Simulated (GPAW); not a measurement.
# TiNi (Pm-3m) in GPAW: notebook

Runs on TiNi. Level: PBE. Tasks: single point.

All numbers are computed with GPAW 26.7.0; they aren't measurements. Logs are shortened: lines on timing, memory, paths and dates and some standing lists are left out, and cuts for length are marked. The log counts tension as positive stress, the text compression.

### Step 1. The structure

The structure is cubic, space group Pm-3m (No. 221). Conventional cell: a = 2.988 Å, b = 2.988 Å, c = 2.988 Å, α = 90.00°, β = 90.00°, γ = 90.00°. Ni (site symmetry m-3m) has 8 Ti at 2.59 Å as nearest neighbours. Ti (site symmetry m-3m) is surrounded by 8 Ni at 2.59 Å.

The cell comes from a database or a generator and needn't be the stable form of this composition.

### Step 2. Single point, PBE, collinear spin, ferromagnetic start

Input file run.py:

```python
from ase import Atoms
from ase.dft.bandgap import bandgap
from ase.io import write
from ase.units import GPa
from gpaw import GPAW, PW

atoms = Atoms(['Ni', 'Ti'],
              cell=[[2.98806613, 0.0, 0.0],
                    [0.0, 2.98806613, 0.0],
                    [0.0, 0.0, 2.98806613]],
              scaled_positions=[[0.0, 0.0, 0.0],
                                [0.5, 0.5, 0.5]],
              pbc=True)
atoms.set_initial_magnetic_moments([1.0, 1.0])

calc = GPAW(mode=PW(600),
            xc='PBE',
            kpts={'size': (9, 9, 9), 'gamma': True},
            occupations={'name': 'methfessel-paxton', 'order': 0, 'width': 0.017},
            nbands=27,
            convergence={'density': 1e-05, 'energy': 1e-05},
            maxiter=150,
            txt='gpaw.txt')
atoms.calc = calc
energy = atoms.get_potential_energy()
forces = atoms.get_forces()
stress = atoms.get_stress()
calc.write('gs.gpw')
write('result.traj', atoms)
print(f'Energy: {energy:.6f} eV')
print('Forces (eV/A):')
print(forces.round(4))
print('Stress (GPa):', (stress / GPa).round(3))
print('Moments:', calc.get_magnetic_moments().round(3))
print('Fermi level:', round(calc.get_fermi_level(), 4), 'eV')
print(f'Gap: {bandgap(calc)[0]:.4f} eV, direct: {bandgap(calc, direct=True)[0]:.4f} eV')
```

Potentials or basis: GPAW PAW data sets (gpaw-data 1.2.1), pw.

Run with:

```
$ OMP_NUM_THREADS=1 python run.py
```

gpaw.txt:

```text
__  _  _
 | _ |_)|_||  |
 |__||  | ||/\| - 26.7.0

Input parameters:
  mode=PW(ecut=600.0),
  convergence={'density': 1e-05, 'energy': 1e-05},
  kpts=MonkhorstPack(size=(9, 9, 9), gamma=True),
  maxiter=150,
  nbands=27,
  occupations=Occupations(name='methfessel-paxton', order=0, width=0.017),
  xc=XC(name='PBE')

Diagonalizing LCAO Hamiltonian
Converting LCAO to pw mode
   .------.
  /|      |
 * |      |
 | |  Ti  |
 | .------.
 |/      /
 Ni-----*

Atoms  # Å, Bohr magnetons
|   | symbol |        x |        y |        z |    initial magnetic moments |
|---|--------|----------|----------|----------|-----------------------------|
| 0 |     Ni | 0.000000 | 0.000000 | 0.000000 | ( 0.0000,  0.0000,  1.0000) |
| 1 |     Ti | 1.494033 | 1.494033 | 1.494033 | ( 0.0000,  0.0000,  1.0000) |

Unit cell  # Å
| periodic |        x |        y |        z |  lengths |    angles |
|----------|----------|----------|----------|----------|-----------|
|      yes | 2.988066 | 0.000000 | 0.000000 | 2.988066 | 90.000000 |
|      yes | 0.000000 | 2.988066 | 0.000000 | 2.988066 | 90.000000 |
|      yes | 0.000000 | 0.000000 | 2.988066 | 2.988066 | 90.000000 |

Number of symmetries: 48
Symmetry operations  # r_c * U_cc + t_c -> r_c
|    | kind |            matrix            |
|----|------|------------------------------|
|  0 |  E   |  1, 0, 0,  0, 1, 0,  0, 0, 1 |
|  1 |  σ   |  1, 0, 0,  0, 1, 0,  0, 0,-1 |
|  2 |  σ   |  1, 0, 0,  0, 0, 1,  0, 1, 0 |
|  3 |  C4  |  1, 0, 0,  0, 0, 1,  0,-1, 0 |
|  4 |  C4  |  1, 0, 0,  0, 0,-1,  0, 1, 0 |
|  5 |  σ   |  1, 0, 0,  0, 0,-1,  0,-1, 0 |
|  6 |  σ   |  1, 0, 0,  0,-1, 0,  0, 0, 1 |
|  7 |  C2  |  1, 0, 0,  0,-1, 0,  0, 0,-1 |
|  8 |  σ   |  0, 1, 0,  1, 0, 0,  0, 0, 1 |
|  9 |  C2  |  0, 1, 0,  1, 0, 0,  0, 0,-1 |
| 10 |  C3  |  0, 1, 0,  0, 0, 1,  1, 0, 0 |
| 11 |  S6  |  0, 1, 0,  0, 0, 1, -1, 0, 0 |
| 12 |  S6  |  0, 1, 0,  0, 0,-1,  1, 0, 0 |
| 13 |  C3  |  0, 1, 0,  0, 0,-1, -1, 0, 0 |
| 14 |  C4  |  0, 1, 0, -1, 0, 0,  0, 0, 1 |
| 15 |  S4  |  0, 1, 0, -1, 0, 0,  0, 0,-1 |
| 16 |  C3  |  0, 0, 1,  1, 0, 0,  0, 1, 0 |
| 17 |  S6  |  0, 0, 1,  1, 0, 0,  0,-1, 0 |
| 18 |  σ   |  0, 0, 1,  0, 1, 0,  1, 0, 0 |
| 19 |  C4  |  0, 0, 1,  0, 1, 0, -1, 0, 0 |
| 20 |  C2  |  0, 0, 1,  0,-1, 0,  1, 0, 0 |
| 21 |  S4  |  0, 0, 1,  0,-1, 0, -1, 0, 0 |
| 22 |  S6  |  0, 0, 1, -1, 0, 0,  0, 1, 0 |
| 23 |  C3  |  0, 0, 1, -1, 0, 0,  0,-1, 0 |
| 24 |  S6  |  0, 0,-1,  1, 0, 0,  0, 1, 0 |
| 25 |  C3  |  0, 0,-1,  1, 0, 0,  0,-1, 0 |
| 26 |  C4  |  0, 0,-1,  0, 1, 0,  1, 0, 0 |
| 27 |  σ   |  0, 0,-1,  0, 1, 0, -1, 0, 0 |
| 28 |  S4  |  0, 0,-1,  0,-1, 0,  1, 0, 0 |
| 29 |  C2  |  0, 0,-1,  0,-1, 0, -1, 0, 0 |
| 30 |  C3  |  0, 0,-1, -1, 0, 0,  0, 1, 0 |
| 31 |  S6  |  0, 0,-1, -1, 0, 0,  0,-1, 0 |
| 32 |  C4  |  0,-1, 0,  1, 0, 0,  0, 0, 1 |
| 33 |  S4  |  0,-1, 0,  1, 0, 0,  0, 0,-1 |
| 34 |  S6  |  0,-1, 0,  0, 0, 1,  1, 0, 0 |
| 35 |  C3  |  0,-1, 0,  0, 0, 1, -1, 0, 0 |
| 36 |  C3  |  0,-1, 0,  0, 0,-1,  1, 0, 0 |
| 37 |  S6  |  0,-1, 0,  0, 0,-1, -1, 0, 0 |
| 38 |  σ   |  0,-1, 0, -1, 0, 0,  0, 0, 1 |
| 39 |  C2  |  0,-1, 0, -1, 0, 0,  0, 0,-1 |
| 40 |  σ   | -1, 0, 0,  0, 1, 0,  0, 0, 1 |
| 41 |  C2  | -1, 0, 0,  0, 1, 0,  0, 0,-1 |
| 42 |  C2  | -1, 0, 0,  0, 0, 1,  0, 1, 0 |
| 43 |  S4  | -1, 0, 0,  0, 0, 1,  0,-1, 0 |
| 44 |  S4  | -1, 0, 0,  0, 0,-1,  0, 1, 0 |
| 45 |  C2  | -1, 0, 0,  0, 0,-1,  0,-1, 0 |
| 46 |  C2  | -1, 0, 0,  0,-1, 0,  0, 0, 1 |
| 47 |  i   | -1, 0, 0,  0,-1, 0,  0, 0,-1 |

BZ-sampling:
  Number of BZ points: 729
  Number of IBZ points: 35

  Monkhorst-Pack size: [9, 9, 9]
  Monkhorst-Pack shift: [0, 0, 0]

K-points  # in reciprocal-cell coordinates
|     |                                coordinates |     weight |
|-----|--------------------------------------------|------------|
|   0 | (  0.00000000,   0.00000000,   0.00000000) | 0.00137174 |
|   1 | (  0.11111111,   0.00000000,   0.00000000) | 0.00823045 |
|   2 | (  0.11111111,   0.11111111,   0.00000000) | 0.01646091 |
|   3 | (  0.11111111,   0.11111111,   0.11111111) | 0.01097394 |
|   4 | (  0.22222222,   0.00000000,   0.00000000) | 0.00823045 |
|   5 | (  0.22222222,   0.11111111,   0.00000000) | 0.03292181 |
|   6 | (  0.22222222,   0.11111111,   0.11111111) | 0.03292181 |
|   7 | (  0.22222222,   0.22222222,   0.00000000) | 0.01646091 |
|   8 | (  0.22222222,   0.22222222,   0.11111111) | 0.03292181 |
|   9 | (  0.22222222,   0.22222222,   0.22222222) | 0.01097394 |
| ... |                                            |            |
|  34 | (  0.44444444,   0.44444444,   0.44444444) | 0.01097394 |

Plane wave coefficients: 905
Cutoff: 600.0 eV

Spin-components: 2 (collinear spins)
Bands:           27
Projectors:      12
Spin-degeneracy: 1
Datatype:        complex128

Parallelization:
  kpt:    1
  domain: 1
  band:   1

Density:
  Valence electrons: 28.0
  Components: 2
  Grid points: [18 18 18]
  Charge: 0.0  # |e|

Potential:
  Grid points: [18 18 18]

species:
  Ni:
    name:    Nickel
    Z:       28.0
    valence: 16
    core:    12
    charge:  0.0  # [|e|]
    compensation charges:
      type: gauss
      rc: 0.36  # [Å]
      lmax: 2
    cutoffs:
      filter: 2.14  # [Å]
      core: 1.98  # [Å]
    projectors
    | kind |    occ | energy [eV] | rcut [Å] |
    |------|--------|-------------|----------|
    |   4s |  2.000 |      -5.642 |    1.164 |
    |   3p |  6.000 |     -71.394 |    1.207 |
    |   4p |  0.000 |      -1.226 |    1.207 |
    |   3d |  8.000 |      -8.875 |    1.138 |
    |    s |        |      21.570 |    1.164 |
    |    d |        |      18.337 |    1.138 |

    Using partial waves for Ni as LCAO basis

  Ti:
    name:    Titanium
    Z:       22.0
    valence: 12
    core:    10
    charge:  0.0  # [|e|]
    compensation charges:
      type: gauss
      rc: 0.38  # [Å]
      lmax: 2
    cutoffs:
      filter: 2.23  # [Å]
      core: 1.02  # [Å]
    projectors
    | kind |    occ | energy [eV] | rcut [Å] |
    |------|--------|-------------|----------|
    |   3s |  2.000 |     -62.623 |    1.270 |
    |   4s |  2.000 |      -4.466 |    1.270 |
    |   3p |  6.000 |     -38.862 |    1.058 |
    |   4p |  0.000 |      -1.466 |    1.058 |
    |   3d |  2.000 |      -4.258 |    1.058 |
    |    d |        |      22.953 |    1.058 |

    Using partial waves for Ti as LCAO basis

Reference energy: -64592.012729  # eV

eigensolver:
  PPCG
  Converge bands: occupied
  niter=2

density mixing:
  MSR1-Mixer
  Pratt-step length: 0.05
  Maximum mixing coefficient: 0.75
  Old densities: 10
  SVD Regularization: 0.005
  Good broyden scale: 1.0
  Trust region scale: 1.0
  Backstep threshold: 4.0
  History deletion threshold: 6.0
  Fourier metric: weight=20.0, sigma=0.015

occupation numbers:
  Methfessel-Paxton:
    width: 0.0170  # eV
    order: 0

poisson solver:
  ecut: 4800.0  # eV

xc functional:
  name: PBE with 2 nearest neighbor stencil

convergence criteria:
- Maximum integral of absolute [dens]ity change: 1e-05 electrons / valence electron
- Maximum [total energy] change in last 3 cyles: 1e-05 eV / valence electron
- Maximum integral of absolute [eigenst]ate change: 4e-08 eV^2 / valence electron
maximum number of iterations: 150

SCF iterations
|iter     | |      energy | eigst |  dens |  magmom |
|---------|-|-------------|-------|-------|---------|
|iter:   1| |  -15.523824 | +0.04 |       |  +2.0044|
|iter:   2| |  -14.890544 | -2.33 | -0.91 |  +1.9282|
|iter:   3| |  -14.537433 | -2.42 | -1.03 |  +1.6740|
|iter:   4| |  -14.609195 | -2.83 | -1.30 |  +1.3396|
|iter:   5| |  -14.636009 | -3.23 | -1.43 |  +1.0645|
|iter:   6| |  -14.669241 | -3.05 | -1.75 |  +0.6778|
|iter:   7| |  -14.670457 | -4.39 | -2.19 |  +0.5560|
|iter:   8| |  -14.674006 | -4.29 | -2.40 |  +0.4320|
|iter:   9| |  -14.675478 | -4.32 | -2.46 |  +0.3076|
|iter:  10| |  -14.675329 | -5.01 | -2.59 |  +0.3902|
|iter:  11| |  -14.675558c| -5.21 | -2.89 |  +0.3514|
|iter:  12| |  -14.675533c| -6.42 | -3.59 |  +0.3654|
|iter:  13| |  -14.675563c| -6.16 | -3.31 |  +0.3518|
|iter:  14| |  -14.675563c| -8.07c| -4.29 |  +0.3502|
|iter:  15| |  -14.675563c| -8.35c| -5.21c|  +0.3503|

Converged in 15 steps
Energy contributions relative to reference atoms: (reference = -64592.012729)

Energy contributions:
  Kinetic:          12.486667
  Coulomb:         -11.074688
  Zero:              0.158979
  External:          0.000000
  Xc:              -16.246445
  Entropy:          -0.000153
  Spinorbit:         0.000000
  ----------------------------
  Free energy:     -14.675639
  Extrapolated:    -14.675563

dipole moment: (-6.155632, -6.155632, -6.155632)  # |e|*Ang

Total magnetic moment: (0.000000, 0.000000, 0.350300)

Local magnetic moments
|        x |        y |        z |
|----------|----------|----------|
| 0.000000 | 0.000000 | 0.145878 |  # Ni   0
| 0.000000 | 0.000000 | 0.129477 |  # Ti   1

Fermi level: 9.415
Eigenvalues  # (at kpt = [0.000, 0.000, 0.000])
| band index |      eig [eV] | occ [0-1] |      eig [eV] | occ [0-1] |
|------------|---------------|-----------|---------------|-----------|
|          0 |       -54.638 |     1.000 |       -54.482 |     1.000 |
|        ... |               |           |               |           |
|          5 |       -23.916 |     1.000 |       -23.774 |     1.000 |
|          6 |       -23.916 |     1.000 |       -23.774 |     1.000 |
|          7 |         1.484 |     1.000 |         1.576 |     1.000 |
|          8 |         5.395 |     1.000 |         5.565 |     1.000 |
|          9 |         5.395 |     1.000 |         5.565 |     1.000 |
|         10 |         7.366 |     1.000 |         7.456 |     1.000 |
|         11 |         7.366 |     1.000 |         7.456 |     1.000 |
|         12 |         7.366 |     1.000 |         7.456 |     1.000 |
|         13 |         9.791 |     0.000 |         9.978 |     0.000 |
|         14 |         9.791 |     0.000 |         9.978 |     0.000 |
|         15 |        11.962 |     0.000 |        12.101 |     0.000 |
|         16 |        11.962 |     0.000 |        12.101 |     0.000 |
|         17 |        11.962 |     0.000 |        12.101 |     0.000 |
|         18 |        17.978 |     0.000 |        18.073 |     0.000 |
|         19 |        17.978 |     0.000 |        18.073 |     0.000 |
|         20 |        17.978 |     0.000 |        18.073 |     0.000 |
|        ... |               |           |               |           |
|         26 |        30.424 |     0.000 |        30.521 |     0.000 |

No gap
No difference between direct/indirect transitions

Forces  # eV/Ang
|       x |       y |       z |
|---------|---------|---------|
| 0.00000 | 0.00000 | 0.00000 |  # Ni   0
| 0.00000 | 0.00000 | 0.00000 |  # Ti   1

Stress tensor  # eV/Ang^3
|         x |         y |         z |
|-----------|-----------|-----------|
| -0.025484 |  0.000000 |  0.000000 |
|  0.000000 | -0.025484 |  0.000000 |
|  0.000000 |  0.000000 | -0.025484 |

# Writing to gs.gpw (mode='')
```

Wall time 54 s (1 thread of Arm Neoverse V1, shared host); peak memory 0.17 GiB.

Results:

```
Free energy            : -14.6756 eV
Pressure               : 4.1 GPa
Band gap on the k mesh : none (metal or under the smearing width)
Net moment             : 0.35 μB per cell
Site moments           : Ni +0.15; Ti +0.13 μB
```

Caveat: the stock nickel data set gives pressures a few GPa off other programs.

(Part 1 of 2 ends here.)
